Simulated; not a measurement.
Relaxed bulk ZrSi2, space group Cmcm (No. 63):

```cif
data_structure
_symmetry_space_group_name_H-M 'Cmcm'
_symmetry_Int_Tables_number 63
_cell_length_a 3.6743
_cell_length_b 14.5659
_cell_length_c 3.6568
_cell_angle_alpha 90.000
_cell_angle_beta 90.000
_cell_angle_gamma 90.000
_cell_volume 195.71
loop_
_atom_site_label
_atom_site_type_symbol
_atom_site_symmetry_multiplicity
_atom_site_Wyckoff_symbol
_atom_site_fract_x
_atom_site_fract_y
_atom_site_fract_z
_atom_site_occupancy
Zr1 Zr 4 c 0.00000 0.10472 0.25000 1
Si1 Si 4 c 0.00000 0.44604 0.25000 1
Si2 Si 4 c 0.50000 0.24977 0.25000 1
```

These are results of DFT PBEsol, scalar-relativistic, plane waves, PAW, not measurements. Cutoff 420 eV, k spacing 0.19 to 0.25 Å⁻¹, dipole correction; no spin polarisation.

Slabs with different planes and terminations (top/bottom plane) are cut from it in 1×1 cells and relaxed. Each holds whole formula units counted by Zr and an excess Δn of Si (negative: a deficit); ΔE is its energy over those formula units in the bulk and the excess in the standard state of Si. The formation energy of ZrSi2 is -2.284 eV a formula unit (uncorrected), so Δμ(Si) runs from -1.142 eV to 0 if no other compound intervenes.

```
                slab A (Å²)  Δn(Si)  ΔE (eV)
 (010) Zr/Si, Zr4Si8   13.44       0    3.732
(010) Si/Si, Zr4Si10   13.44   +2.00    3.197
 (010) Zr/Zr, Zr4Si6   13.44   -2.00    4.275
```

Task: Work out each slab's surface energy at the Si-rich and Si-poor ends.

Result: γ = [ΔE − Δn·Δμ(Si)]/(2A) × 16.02 J/m² per eV/Å², the mean of both faces:

```
                slab Si-rich (J/m²) Si-poor (J/m²)
 (010) Zr/Si, Zr4Si8            2.22            2.22
(010) Si/Si, Zr4Si10            1.91            3.27
 (010) Zr/Zr, Zr4Si6            2.55            1.19
```

Task: Does the lowest surface change with the conditions?

Result: Yes: among these slabs (010) Si/Si, Zr4Si10 is lowest at the Si-rich end and (010) Zr/Zr, Zr4Si6 at the Si-poor end. Their lines cross where (ΔE − Δn·Δμ)/A is equal, at Δμ(Si) = -0.27 eV, with γ = 2.23 J/m²; near there (010) Zr/Si, Zr4Si8 lies lower still.

Only the planes named were cut, so another facet can lie lower still. Reconstructions in larger cells weren't sought.

Time and hardware: 10 of the runs behind this (inputs of 2 to 14 atoms) took 0.85 s to 24 min of wall time each (median 4.7 min), on 1 to 4 threads of Intel Xeon at 2.5 GHz (Skylake/Cascade Lake), where recorded. Of these: PBEsol single point (4 runs, 6 to 14 atoms), 68 s to 4.9 min each on one thread; PBEsol cell relaxation (6 atoms), 9 min on one thread; PBEsol relaxation (3 runs, 10 to 14 atoms), 14 to 24 min each on one thread. Launch command of the longest: `dft run input.yaml --threads 1 --pin off --max-ram 2560MiB --backend cpu --events-out ev --progress --plain --runs-dir out`. Each time covers all that its run computed. Some hosts were shared, so the times are rough. The program was a development build.
